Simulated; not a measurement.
# MoAs2: the band gap up the ladder of functionals

Aim: see whether the known phase of MoAs2 (C2/m) with 6 atoms a cell has a gap and how its size depends on the level of theory: PBE, r2SCAN.

The runs shown are made with an electronic-structure code. PAW datasets, plane waves. No spin polarisation and no zero-point or thermal motion.

### 1 The system as given

The cell was relaxed beforehand with r2SCAN.

It is monoclinic, C2/m (No. 12); conventional cell a = 9.069 Å, b = 3.332 Å, c = 7.728 Å, β = 119.3°, 16.96 Å³ an atom. Mo has 8 As at 2.58–2.73 Å; As has 3 As at 2.44–2.74 Å and 3 Mo at 2.58–2.59 Å; As has 5 Mo at 2.62–2.73 Å and 3 As at 2.92–2.95 Å.

As a file:

```
Mo As
1.0
     4.53463   -1.66576   -0.00060
     4.53463    1.66576   -0.00060
    -3.78479    0.00000    6.73789
Mo As
2 4
Direct
  0.83972 0.85179 0.29809
  0.14821 0.16028 0.70191
  0.13963 0.15170 0.03169
  0.84830 0.86037 0.96831
  0.59119 0.60326 0.39560
  0.39674 0.40881 0.60440
```

### 2 Band structure with PBE

Input file input.yaml:

```yaml
crystal:
  lattice:
    - [4.5346335622, -1.6657589827, -0.0006043612]
    - [4.5346335622, 1.6657589827, -0.0006043612]
    - [-3.7847872158, 0.0, 6.737892653]
  atoms:
    - { symbol: Mo, position: [0.8397194184, 0.8517860851, 0.298093899] }
    - { symbol: Mo, position: [0.1482139149, 0.1602805816, 0.701906101] }
    - { symbol: As, position: [0.1396293276, 0.1516959942, 0.0316879477] }
    - { symbol: As, position: [0.8483040058, 0.8603706724, 0.9683120523] }
    - { symbol: As, position: [0.5911927934, 0.6032594601, 0.395600143] }
    - { symbol: As, position: [0.3967405399, 0.4088072066, 0.604399857] }
kpoints:
  mp_grid: { grid: [8, 8, 4] }
  band_path:
    path:
      - [[0.0, 0.0, 0.0], [-0.2943858264616, 0.2943858264616, -4.441925986957e-17]]
      - [[-0.7056141735384, -0.2943858264616, -2.811639262479e-16], [-0.5, -0.5, -2.216354928567e-16], [0.0, 0.0, 0.0], [-0.5, -0.5, 0.5], [-0.7311302260205, -0.2688697739795, 0.5]]
      - [[-0.2688697739795, 0.2688697739795, 0.5], [-3.362961841986e-21, -3.362961841986e-21, 0.5], [0.0, 0.0, 0.0]]
      - [[-0.5, 2.274884026252e-17, 0.5], [0.0, 0.0, 0.0], [-0.5, 1.004293110101e-17, -1.405819631239e-16]]
    npoints: 10
hamiltonian:
  xc: pbe
scf:
  occupations: { method: fermi_dirac, width: 0.02 }
  n_extra_bands: 5
output:
  forces: true
  stress: true
  eigenvalues: true
```

Launch:

```
$ dft run input.yaml --threads 2 --pin off --max-ram 18432MiB --backend cpu --events-out ev --progress --plain --runs-dir out
```

Log:

```text
scf.n_extra_bands = 5 over 44 filled bands (N_el = 88.0): the run solves 49 bands
Engine: dft, x86_64-unknown-linux-gnu
Pseudopotentials: kind: paw
Pseudopotential: Mo, paw, valence charge 14, recommended cutoff 420 eV (normal), Mo.paw
Pseudopotential: As, paw, valence charge 15, recommended cutoff 420 eV (normal), As.paw
Functional definition: PBE
  parameter kappa = 0.804
  parameter beta = 0.06672455060314922
  exchange = pbe_x(kappa = kappa, mu = beta*pi^2/3)
  correlation = pbe_c(beta = beta)
Crystal: 6 atoms, lattice volume = 101.783 Å³
Basis set: ecut = 420 eV, 1979 PW (Γ), exchange–correlation on 72×72×108 points (8 copies of the dense FFT grid, shifted against one another)
Bands: 49, of which v1, the nominal top of the filled ones, is band 44 counted from 1 (43 counted from 0)
Symmetry: 4 space group operations
Space group: C2/m (ITA 12), of the structure as read, at distance tolerance 4.7e-5 Å
k-points: 78 of 256
Non-local potential: Mo, projectors of the file, l = 0: 3, l = 1: 2, l = 2: 2, l = 3: 1
Non-local potential: As, projectors of the file, l = 0: 2, l = 1: 2, l = 2: 3, l = 3: 1
PAW form: soft (Blöchl's): semilocal exchange-correlation on the pseudo side does not see the compensation charge
PAW one-centre angular grid: Mo, 590 points (default); XC on 64 Gauss nodes
PAW one-centre angular grid: As, 590 points (default); XC on 64 Gauss nodes
Initial density: superposition of atomic densities (neutral atoms: chi_scale 0, normalization atom), corrected by the library's trained network
Initial wavefunctions: pseudopotential atomic-orbital guess
Functional: x = pbe(κ = 0.804, μ = 0.2195149727645171), c = pbe(β = 0.06672455060314922)
SCF iter   1: F=—  HF=-29338.066392 eV  |F-HF|=—  |Δ(HF+E_count)|=         —  Δρ=7.04e-3  dr2=5.54e-2  ethr=1.77e-3  ⟨swp⟩=6.2  Hψ=13275  notcnv=0
preconditioner: auto → Kerker (q_TF=auto, 2.663 Å⁻¹)  [metal: Δε(μ)=0.035 eV  Ē_g=6.800 eV  σ=0.020 eV  W_gap=0.38  n_scr=30 (ndim 8)  ℏωp=20.8 eV  f_vac=0.000  D(μ)=3.12/eV (n_scr^D=20)]
SCF iter   2: F=—  HF=-29338.065464 eV  |F-HF|=—  |Δ(HF+E_count)|=   9.28e-4  Δρ=3.72e-3  dr2=1.44e-2  ethr=6.30e-5  ⟨swp⟩=2.0  Hψ=5617  notcnv=0  defer=21
SCF iter   3: F=—  HF=-29338.065645 eV  |F-HF|=—  |Δ(HF+E_count)|=   1.82e-4  Δρ=6.39e-4  dr2=7.96e-4  ethr=1.64e-5  ⟨swp⟩=2.0  Hψ=5008  notcnv=0  defer=21
SCF iter   4: F=—  HF=-29338.065585 eV  |F-HF|=—  |Δ(HF+E_count)|=   6.02e-5  Δρ=1.63e-4  dr2=7.65e-5  ethr=9.05e-7  ⟨swp⟩=2.0  Hψ=7059  notcnv=0  defer=21
SCF iter   5: F=—  HF=-29338.065649 eV  |F-HF|=—  |Δ(HF+E_count)|=   6.42e-5  Δρ=1.01e-4  dr2=2.42e-5  ethr=8.70e-8  ⟨swp⟩=2.0  Hψ=6992  notcnv=0  defer=21
SCF iter   6: F=—  HF=-29338.065648 eV  |F-HF|=—  |Δ(HF+E_count)|=   1.71e-6  Δρ=2.48e-5  dr2=1.23e-6  ethr=2.75e-8  ⟨swp⟩=2.0  Hψ=4661  notcnv=0  defer=21
SCF iter   7: F=-29338.065648 eV  HF=-29338.065648 eV  |F-HF|=3.94e-8  |Δ(HF+E_count)|=   3.33e-8  Δρ=7.22e-6  dr2=9.55e-8  ethr=1.14e-10  ⟨swp⟩=4.1  Hψ=15941  notcnv=0
SCF 1 converged in 7 iterations: F = -29338.065648 eV  dr2 = 9.55e-8
NSCF: frozen V_eff on 94 k-points
SCF converged after 7 iterations
Free energy (F): -29338.065648 eV
Harris-Foulkes:  -29338.065648 eV  (|F-HF|=3.94e-8)
Internal energy: -29338.061867 eV  (E = F + TS)
E sigma→0 (E₀):  -29338.063757 eV
Entropy (-TS):   -0.003781 eV (-0.630 meV/atom)
Fermi energy:    16.131205 eV
--- Per-component energies (eV) ---
  E_band       = -871.043023
  E_kinetic    = 1301.553400
  E_local      = -7507.567778  (includes V_loc(G=0)·N_el)
  E_nonlocal   = -2392.812437
  E_hartree    = 3936.238157
  E_xc         = -687.145695
  E_vxc        = -779.889488  (∫ρ·V_xc dr)
  E_paw        = -13746.652809  (= ΣΔE_a)
  E_vpaw       = 635.202772  (= ΣTr[D̂ρ^β])
  E_aug_tail   = 0.000120  (compensation charges beyond the density's cutoff)
  E_ewald      = -10241.674824
  E_smearing   = -0.003781  (= −TS)
  E_closure    = 0.000000  (closes the sum)
  Σ components = -29338.065648   (vs F -29338.065648, Δ=0.00e0)
--- Forces (eV/Å), atoms counted from 1 ---
  atom   1  Mo    -0.03848644    -0.00000000     0.08753086
  atom   2  Mo     0.03848644     0.00000000    -0.08753086
  atom   3  As     0.00643783    -0.00000000    -0.00037991
  atom   4  As    -0.00643783     0.00000000     0.00037991
  atom   5  As     0.16479768    -0.00000000    -0.12399310
  atom   6  As    -0.16479768     0.00000000     0.12399310
  max |Σ_I F_I| component: 2.78e-17 eV/Å
--- Stress (GPa, compression-positive) ---
        3.207039      -0.000000       0.197681
       -0.000000       1.167177       0.000000
        0.197682       0.000000       2.440340
  P = ⅓ Tr σ = 2.2715 GPa (22.715 kbar)
--- Band table (eV; the first three rows and the last of 78) ---
  k-point 0: bands = ["-45.0804", "-45.0606", "-20.2393", "-20.1899", "-20.1876", "-20.1749", "-20.1326", "-20.1025", "-20.1003", "-20.0923", "-20.0835", "-20.0644", "-19.9862", "-19.9644", "-19.9638", "-19.9605", "-19.9561", "-19.9544", "-19.9474", "-19.9379", "-19.9372", "-19.9351", "-19.3549", "-19.1337", "-19.1277", "-19.1276", "-19.1215", "-19.1009", "1.3168", "3.2506", "5.3987", "7.0558", "9.3154", "10.2834", "10.6692", "12.8831", "13.1978", "13.2117", "13.2666", "13.5288", "14.0521", "14.2069", "14.8892", "15.6936", "16.3761", "17.6890", "17.9764", "18.7308", "18.7698"]
  k-point 1: bands = ["-45.0802", "-45.0607", "-20.2391", "-20.1899", "-20.1896", "-20.1750", "-20.1326", "-20.1026", "-20.1003", "-20.0927", "-20.0835", "-20.0641", "-19.9852", "-19.9640", "-19.9639", "-19.9606", "-19.9561", "-19.9547", "-19.9477", "-19.9386", "-19.9372", "-19.9352", "-19.3399", "-19.1381", "-19.1375", "-19.1228", "-19.1173", "-19.1091", "1.4738", "2.8869", "5.5932", "7.0664", "9.5200", "10.4842", "10.7040", "12.4573", "12.8876", "13.0640", "13.3179", "13.6671", "14.2286", "14.3052", "14.5701", "15.7476", "16.7308", "17.2411", "17.9380", "18.3566", "18.8496"]
  k-point 2: bands = ["-45.0801", "-45.0609", "-20.2388", "-20.1917", "-20.1899", "-20.1750", "-20.1326", "-20.1027", "-20.1003", "-20.0930", "-20.0835", "-20.0637", "-19.9841", "-19.9641", "-19.9635", "-19.9608", "-19.9560", "-19.9552", "-19.9480", "-19.9392", "-19.9372", "-19.9352", "-19.3227", "-19.1472", "-19.1411", "-19.1243", "-19.1144", "-19.1131", "1.7275", "2.4657", "5.7396", "7.0762", "9.9258", "10.3436", "11.0651", "11.7922", "12.9877", "13.0224", "13.2666", "13.5429", "13.6891", "14.8379", "14.9518", "15.1832", "17.2616", "17.3344", "17.6624", "17.9750", "18.6003"]
  k-point 77: bands = ["-45.0801", "-45.0606", "-20.2563", "-20.2288", "-20.1555", "-20.1452", "-20.1356", "-20.1140", "-20.1023", "-20.0886", "-20.0710", "-20.0663", "-19.9707", "-19.9701", "-19.9645", "-19.9625", "-19.9597", "-19.9528", "-19.9499", "-19.9422", "-19.9321", "-19.9234", "-19.3520", "-19.1553", "-19.1433", "-19.1250", "-19.1186", "-19.1055", "2.9361", "3.2038", "4.3551", "4.6329", "9.5892", "9.8499", "13.0379", "13.1985", "13.2749", "13.3336", "13.6124", "14.2455", "14.4485", "14.6603", "15.0945", "15.5950", "16.7619", "16.9835", "17.1620", "17.9946", "18.2134"]
```

Run time: 11 s. Hardware: 2 threads of AMD EPYC 7R13 (Zen 3), shared host; peak memory 0.74 GiB.

Levels at the named points, in eV from the top of band v (v: the last filled band by count, c: the next):

```
point    v−1      v      c   c+1
    Γ  -1.57  -0.77  -0.09  1.23
    C  -2.23  -0.65  -0.35  0.37
  C_2  -2.23  -0.65  -0.35  0.37
  Y_2  -1.28  -1.01  -0.72  1.08
  M_2  -1.37  -0.87   0.30  0.52
    D  -1.94  -0.55   0.32  0.34
  D_2  -1.94  -0.55   0.32  0.34
    A  -1.51  -1.28   0.80  0.87
  L_2  -1.72  -1.07   0.10  0.89
  V_2  -2.02   0.00   0.87  1.02
```

Bands v and c along the path (eV from the top of v):

```
distance (1/Å)  point      v      c
          0.00      Γ  -0.77  -0.09
          0.33         -0.40   0.24
          0.67         -0.24   0.25
          1.00         -0.46  -0.24
          1.11      C  -0.65  -0.35
          1.11    C_2  -0.65  -0.35
          1.19         -0.76  -0.37
          1.42         -0.92  -0.37
          1.65         -1.30  -0.70
          1.89    Y_2  -1.01  -0.72
          2.12         -0.62  -0.35
          2.36         -0.64   0.17
          2.60         -0.75  -0.07
          2.68      Γ  -0.77  -0.09
          2.82         -0.76  -0.02
          3.03         -0.72   0.18
          3.24         -0.78   0.32
          3.38    M_2  -0.87   0.30
          3.46         -1.03   0.35
          3.73         -1.40   0.32
          3.99         -0.71   0.30
          4.25      D  -0.55   0.32
          4.25    D_2  -0.55   0.32
          4.45         -0.82   0.26
          4.76         -1.13   0.22
          5.06         -1.40   0.53
          5.26      A  -1.28   0.80
          5.31         -1.18   0.79
          5.45         -0.78   0.40
          5.59         -0.71   0.05
          5.73      Γ  -0.77  -0.09
          5.73    L_2  -1.07   0.10
          5.94         -0.94  -0.01
          6.25         -0.52  -0.05
          6.56         -0.63   0.16
          6.77      Γ  -0.77  -0.09
          6.87         -0.72  -0.01
          7.18         -0.33  -0.15
          7.49         -0.12   0.09
          7.79    V_2   0.00   0.87
```

With PBE the last filled band overlaps the next by 0.75 eV, so there is no gap.

### 3 r2SCAN at the same geometry

After the self-consistent run the levels are solved at the k-points that the input lists.

Input file input.yaml:

```yaml
crystal:
  lattice:
    - [4.5346335622, -1.6657589827, -0.0006043612]
    - [4.5346335622, 1.6657589827, -0.0006043612]
    - [-3.7847872158, 0.0, 6.737892653]
  atoms:
    - { symbol: Mo, position: [0.8397194184, 0.8517860851, 0.298093899] }
    - { symbol: Mo, position: [0.1482139149, 0.1602805816, 0.701906101] }
    - { symbol: As, position: [0.1396293276, 0.1516959942, 0.0316879477] }
    - { symbol: As, position: [0.8483040058, 0.8603706724, 0.9683120523] }
    - { symbol: As, position: [0.5911927934, 0.6032594601, 0.395600143] }
    - { symbol: As, position: [0.3967405399, 0.4088072066, 0.604399857] }
kpoints:
  mp_grid: { grid: [8, 8, 4] }
  band_path:
    path:
      - [0.0, 0.0, 0.0]
      - [-0.2943858265, 0.2943858265, 0.0]
      - [-0.7056141735, -0.2943858265, 0.0]
      - [-0.5, -0.5, 0.0]
      - [-0.5, -0.5, 0.5]
      - [-0.731130226, -0.268869774, 0.5]
      - [-0.268869774, 0.268869774, 0.5]
      - [0.0, 0.0, 0.5]
      - [-0.5, 0.0, 0.5]
      - [-0.5, 0.0, 0.0]
      - [0.375, -0.5, 0.0]
      - [-0.4, -0.4, 0.0]
    npoints: 1
hamiltonian:
  xc: r2scan
scf:
  occupations: { method: fermi_dirac, width: 0.02 }
  n_extra_bands: 5
output:
  forces: true
  stress: true
  eigenvalues: true
  write_density: true
  write_potential: true
  elf: true
  volumetric_format: npy
```

Launch:

```
$ dft run input.yaml --threads 2 --pin off --max-ram 18432MiB --backend cpu --events-out ev --progress --plain --runs-dir out
```

Log, cut to the lines that bear on the results:

```text
scf.n_extra_bands = 5 over 44 filled bands (N_el = 88.0): the run solves 49 bands
[...]
Pseudopotentials: kind: paw
Pseudopotential: Mo, paw, valence charge 14, recommended cutoff 500 eV (meta_gga), Mo.paw
Pseudopotential: As, paw, valence charge 15, recommended cutoff 500 eV (meta_gga), As.paw
Functional definition: r2SCAN
[...]
Crystal: 6 atoms, lattice volume = 101.783 Å³
Basis set: ecut = 500 eV, 2583 PW (Γ), exchange–correlation on 144×144×240 points (64 copies of the dense FFT grid, shifted against one another)
Bands: 49, of which v1, the nominal top of the filled ones, is band 44 counted from 1 (43 counted from 0)
Symmetry: 4 space group operations
Space group: C2/m (ITA 12), of the structure as read, at distance tolerance 4.7e-5 Å
k-points: 78 of 256
[...]
NSCF: frozen V_eff on 12 k-points
SCF converged after 9 iterations
Free energy (F): -29395.124079 eV
[...]
E sigma→0 (E₀):  -29395.122528 eV
Entropy (-TS):   -0.003101 eV (-0.517 meV/atom)
Fermi energy:    16.090979 eV
[...]
--- Forces (eV/Å), atoms counted from 1 ---
  atom   1  Mo    -0.00051361    -0.00000000    -0.00033260
  atom   2  Mo     0.00051361     0.00000000     0.00033260
  atom   3  As     0.00133572    -0.00000000     0.00045953
  atom   4  As    -0.00133572     0.00000000    -0.00045953
  atom   5  As    -0.00006971    -0.00000000     0.00042656
  atom   6  As     0.00006971     0.00000000    -0.00042656
[...]
--- Stress (GPa, compression-positive) ---
        0.009769      -0.000000      -0.016622
       -0.000000      -0.002487       0.000000
       -0.016621       0.000000      -0.011829
  P = ⅓ Tr σ = -0.0015 GPa (-0.015 kbar)
--- Band table (eV; the first three rows and the last of 78) ---
[...]
```

Wall time 24 s (2 threads of AMD EPYC 7R13 (Zen 3), shared host); peak memory 1.1 GiB.

Near the gap, in eV above the top of the last filled band v; c is the band after it:

```
point    v−1      v      c   c+1
    Γ  -1.72  -0.85   0.01  1.18
    C  -2.41  -0.67  -0.29  0.43
  C_2  -2.41  -0.67  -0.29  0.43
  Y_2  -1.36  -1.10  -0.81  1.13
  M_2  -1.52  -0.97   0.37  0.57
    D  -2.09  -0.56   0.39  0.42
```

r2SCAN: no gap; the band counted as the lowest empty one dips 0.81 eV below the top of the last filled one.

The maps below are laid out on this run's own conventional cell (a, b, c = 9.069, 3.332, 7.728 Å).

Density in a lattice plane of the grid's cell (edges 9.07 and 7.73 Å, at 0.006 of the third edge), which holds Mo and As.

Ten even steps from '0' (0.05 e/Å³) to '9' (27.63 e/Å³):
```
000100000000000000028500
000000000000000000011000
000000000000000000000000
000011000000000000000000
000221000000000000000000
001221000132000000000000
000100000692000000000000
000000001530000000000000
000000000000000000000000
000000000000003510000000
000000000000029600000100
000000000000023100012210
000000000000000000012200
000000000000000000011000
000000000000000000000000
000011000000000000000000
000582000000000000000100
002840000000000000004820
```
Columns run along the first of these edges and rows up along the second, over one cell in 24 and 18 even steps from the bottom left corner. Atoms in the plane (fractional): Mo at (0.85, 0.30), Mo at (0.15, 0.70), As at (0.15, 0.03), As at (0.85, 0.97), As at (0.60, 0.40), As at (0.40, 0.60).

ELF in the same plane.

Ten even steps from '0' (0.03) to '9' (0.75):
```
887787423310000002542268
689973223310000015765765
366445322211111137888521
222799722576664246774100
117859627988886444310001
149778369744875443200012
148962497224753565200123
223212685236435887310233
432112577774247777521123
233201378853463258621232
132100256535742279426984
121000234457844796387794
110001344468888972695871
200147764246667522799722
312588873111111222354466
656756751000001332237998
886224520000001332478778
984126421110001112462148
```
Columns run along the first of these edges and rows up along the second, over one cell in 24 and 18 even steps from the bottom left corner. Atoms in the plane (fractional): Mo at (0.85, 0.30), Mo at (0.15, 0.70), As at (0.15, 0.03), As at (0.85, 0.97), As at (0.60, 0.40), As at (0.40, 0.60).

Both are smooth fields of the valence electrons: close to the nuclei they are not physical.

The highest ELF values outside the cores: 0.77 on the As–Mo line, 1.1 Å from As; 0.75 on the As–As line, 1.2 Å from As.

### 4 The ladder

```
 level  gap (eV)     kind  from PBE (eV)
   PBE     -0.75  overlap              0
r2SCAN     -0.81  overlap          -0.06
```

**Reading.** Every level leaves the bands touching or overlapping.
